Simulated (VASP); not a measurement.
# MgSe (F-43m) in VASP: notebook, part 2 of 2

VASP 6.6.1.

## 3. Relaxation of cell and atoms, LDA

This run uses another cell than the first one, of 26.17 Å³/atom, 1.034 times its volume.

INCAR reads:

```
SYSTEM = MgSe
PREC     = Accurate       ! precision mode
ENCUT    = 600            ! plane-wave cutoff, eV
EDIFF    = 1E-7           ! SCF threshold, eV
ISMEAR   = 0              ! smearing method
SIGMA    = 0.02           ! smearing width, eV
LREAL    = .False.        ! projectors in reciprocal space
LASPH    = .True.         ! aspherical terms in the spheres
NELM     = 100            ! most SCF steps
ALGO     = Fast           ! electronic algorithm
ISIF     = 3              ! what is computed and relaxed
LWAVE    = .False.        ! write WAVECAR
LCHARG   = .False.        ! write CHGCAR
GGA      = CA             ! functional
IBRION   = 2              ! ionic algorithm
NSW      = 100            ! ionic steps
EDIFFG   = -0.005         ! ionic threshold
```

KPOINTS reads:

```
Automatic mesh
0
Gamma
  8 8 8
  0 0 0
```

POSCAR reads:

```
MgSe
1.0
    0.0000000000      2.9689276942      2.9689276942
    2.9689276942      0.0000000000      2.9689276942
    2.9689276942      2.9689276942      0.0000000000
Mg Se
1 1
Direct
    0.0000000000      0.0000000000      0.0000000000
    0.2500000000      0.2500000000      0.2500000000
```

Potentials or basis: VASP PAW LDA potentials, release 64 (Mg, Se).

The run is started by

```sh
$ cat potpaw_LDA.64/Mg/POTCAR potpaw_LDA.64/Se/POTCAR > POTCAR
$ mpirun -np 1 vasp_std > vasp.out
```

OUTCAR:

```text
SYSTEM = MgSe
   PREC = Accurate
   ENCUT = 600
   EDIFF = 1E-7
   ISMEAR = 0
   LREAL = .False.
   LASPH = .True.
   NELM = 100
   ISIF = 3
   GGA = CA
   IBRION = 2
   NSW = 100
   EDIFFG = -0.005

 ion  position               nearest neighbor table
   1  0.000  0.000  0.000-   2 2.57   2 2.57   2 2.57   2 2.57
   2  0.250  0.250  0.250-   1 2.57   1 2.57   1 2.57   1 2.57

  LATTYP: Found a face centered cubic cell.
 ALAT       =     5.9378553884

  Lattice vectors:

 A1 = (   0.0000000000,   2.9689276942,   2.9689276942)
 A2 = (   2.9689276942,   0.0000000000,   2.9689276942)
 A3 = (   2.9689276942,   2.9689276942,   0.0000000000)

Analysis of symmetry for initial positions (statically):
=====================================================================
 Subroutine PRICEL returns:
 Original cell was already a primitive cell.

 Routine SETGRP: Setting up the symmetry group for a
 face centered cubic supercell.

 Subroutine GETGRP returns: Found 24 space group operations
 (whereof 24 operations were pure point group operations)
 out of a pool of 48 trial point group operations.

The static configuration has the point symmetry T_d .

[... 173 lines left out ...]
  in kB      -17.4439277    -17.4439277    -17.4439277      0.0000000      0.0000000     -0.0000000
  external PRESSURE =     -17.4439277 kB  Pullay stress =       0.0000000 kB
[... 59 lines left out ...]
--------------------------------------- Ionic step        3  -------------------------------------------

 number of electron       8.0000000 magnetization

 Free energy of the ion-electron system (eV)
  ---------------------------------------------------
  ext. energy  EPLUGINS =         0.00000000
  ---------------------------------------------------
  free energy    TOTEN  =        -8.47070286 eV

  energy without entropy =       -8.47070286  energy(sigma->0) =       -8.47070286

 E-fermi :   0.9582     XC(G=0):  -8.6709

 val. band max:        0.8221065119   @ k =   0.0000   0.0000   0.0000
 cond. band min:       3.4010145127   @ k =   0.0000   0.0000   0.0000
 fundamental gap:      2.5789080007
 Fermi energy:         0.9581628756

 k-point     1 :       0.0000    0.0000    0.0000
  band No.  band energies     occupation
      1     -10.9555      2.00000
      2       0.8221      2.00000
      3       0.8221      2.00000
      4       0.8221      2.00000
      5       3.4010      0.00000
      6       7.9100      0.00000
      7       7.9100      0.00000
      8       7.9100      0.00000
[... 243 lines left out ...]
 k-point    24 :      -0.3750    0.2500    0.1250
  band No.  band energies     occupation
      1     -10.2379      2.00000
      2      -2.2386      2.00000
      3      -0.6673      2.00000
      4       0.0655      2.00000
      5       6.1872      0.00000
      6       6.5686      0.00000
      7       8.9486      0.00000
      8       9.1701      0.00000

 [... further k-points ...]

------------------------ aborting loop because EDIFF is reached ----------------------------------------

  FORCE on cell =-STRESS in cart. coord.  units (eV):
  Direction    XX          YY          ZZ          XY          YZ          ZX
  --------------------------------------------------------------------------------------
  -------------------------------------------------------------------------------------
  Total       -0.0001898     -0.0001898     -0.0001898      0.0000000      0.0000000      0.0000000
  in kB       -0.0060262     -0.0060262     -0.0060262      0.0000000      0.0000000      0.0000000
  external PRESSURE =      -0.0060262 kB  Pullay stress =       0.0000000 kB
[... 17 lines left out ...]
  FREE ENERGIE OF THE ION-ELECTRON SYSTEM (eV)
  ---------------------------------------------------
  free  energy   TOTEN  =        -8.4707028626 eV

  energy  without entropy=       -8.4707028626  energy(sigma->0) =       -8.47070286

 reached required accuracy - stopping structural energy minimisation
```

OSZICAR:

```text
N       E                     dE             d eps       ncg     rms          rms(c)
DAV:   1     0.268617377558E+02    0.26862E+02   -0.37195E+03   464   0.876E+02
DAV:   2    -0.729732137023E+01   -0.34159E+02   -0.33340E+02   592   0.102E+02
DAV:   3    -0.886059605535E+01   -0.15633E+01   -0.15633E+01   520   0.304E+01
[... 25 lines left out ...]
RMM:   2    -0.847078697643E+01    0.61166E-03   -0.88487E-04   464   0.174E-01    0.500E-02
RMM:   3    -0.847070874088E+01    0.78236E-04   -0.43205E-04   464   0.129E-01    0.239E-02
RMM:   4    -0.847070393583E+01    0.48050E-05   -0.19616E-05   464   0.397E-02    0.146E-02
RMM:   5    -0.847070289898E+01    0.10368E-05   -0.36725E-06   464   0.179E-02    0.330E-03
RMM:   6    -0.847070286256E+01    0.36426E-07   -0.85685E-07   464   0.680E-03
   3 F= -.84707029E+01 E0= -.84707029E+01  d E =-.105273E-01
```

Wall time 22 s (1 thread of Intel Xeon Platinum 8559C (Emerald Rapids), shared host); peak memory 0.17 GiB.

What came out:

```yaml
Free_energy: -8.4707 eV
Relaxed_volume: 25.23 Å³/atom
Relaxed_cell: a = 4.148 Å, b = 4.148 Å, c = 4.148 Å, α = 60.00°, β = 60.00°, γ = 60.00°
Space_group_after_relaxing_to_0.05_Å: F-43m (No. 216)
Energy_gained_by_relaxing: 5.3 meV/atom
Ionic_steps: 3
Pressure_after_relaxing: 0.0 GPa
Band_gap_on_the_k_mesh: 2.58 eV, direct
```

The path:
```tsv
step	energy change (eV)	largest force (eV/Å)	pressure (GPa)	volume (Å³)
1	0.0000	0.0000	-1.74	52.34
2	-0.0103	0.0000	0.26	50.21
3	-0.0105	0.0000	0.00	50.46
```

Final structure:
```cif
data_structure
_symmetry_space_group_name_H-M 'P 1'
_symmetry_Int_Tables_number 1
_cell_length_a 4.1478
_cell_length_b 4.1478
_cell_length_c 4.1478
_cell_angle_alpha 60.000
_cell_angle_beta 60.000
_cell_angle_gamma 60.000
_cell_volume 50.46
loop_
_atom_site_label
_atom_site_type_symbol
_atom_site_fract_x
_atom_site_fract_y
_atom_site_fract_z
_atom_site_occupancy
Mg1 Mg 0.00000 0.00000 0.00000 1
Se1 Se 0.25000 0.25000 0.25000 1
```

## 4. Single point, LDA

This run uses another cell than the first one, of 21.40 Å³/atom, 0.846 times its volume.

INCAR reads:

```
PREC = Accurate
ENCUT = 520
EDIFF = 1E-7
ISMEAR = 0
SIGMA = 0.01
LREAL = False
LASPH = True
NELM = 100
ALGO = Normal
ISIF = 2
LWAVE = False
LCHARG = False
NBANDS = 11
```

KPOINTS reads:

```
Automatic mesh
0
Gamma
  8 8 8
```

POSCAR reads:

```
MgSe
1.0
    0.0000000000      2.7763774145      2.7763774145
    2.7763774145      0.0000000000      2.7763774145
    2.7763774145      2.7763774145      0.0000000000
Mg Se
1 1
Direct
    0.0000000000      0.0000000000      0.0000000000
    0.2500000000      0.2500000000      0.2500000000
```

The run is started by

```sh
$ cat potpaw_LDA.64/Mg/POTCAR potpaw_LDA.64/Se/POTCAR > POTCAR
$ mpirun -np 1 vasp_std > vasp.out
```

Wall time 9.1 s (1 thread of Intel Xeon Platinum 8559C (Emerald Rapids), shared host); peak memory 0.15 GiB.

The run converged. Its results:

* Free energy: -8.2222 eV
* Pressure: 11.9 GPa
* Band gap on the k mesh: 3.00 eV, indirect (least direct gap 3.37 eV)

Levels at points of the mesh, in eV from the valence-band top:
| k point | band 2 | band 3 | band 4 | band 5 | band 6 | band 7 |
| --- | --- | --- | --- | --- | --- | --- |
| (0.00, 0.00, 0.00) | 0.00 | 0.00 | 0.00 | 3.37 | 7.50 | 7.50 |
| (0.50, 0.00, 0.00) | -4.07 | -0.45 | -0.45 | 4.71 | 7.07 | 7.07 |
| (0.50, 0.50, 0.00) | -3.67 | -1.43 | -1.43 | 3.00 | 4.94 | 12.56 |

A k mesh can miss the band edges. As with any semilocal functional, this LDA gap is likely too small.

## 5. Overview

| task | cell | cutoff (eV) | smearing | gap on the mesh (eV) | pressure (GPa) |
| --- | --- | --- | --- | --- | --- |
| single point | F-43m, 25.3 Å³/atom | 520 | gaussian 0.02 eV | 2.57 | -0.1 |
| relaxation of cell and atoms | relaxed | 600 | gaussian 0.02 eV | 2.58 | 0.0 |
| single point | F-43m, 21.4 Å³/atom | 520 | gaussian 0.01 eV | 3.00 | 11.9 |

Alike in all rows: level LDA; potentials or basis VASP PAW LDA potentials, release 64 (Mg, Se); no spin polarisation; k mesh 8 × 8 × 8.

Total energies depend on the potentials used, so only differences within one code and one set of settings carry meaning.
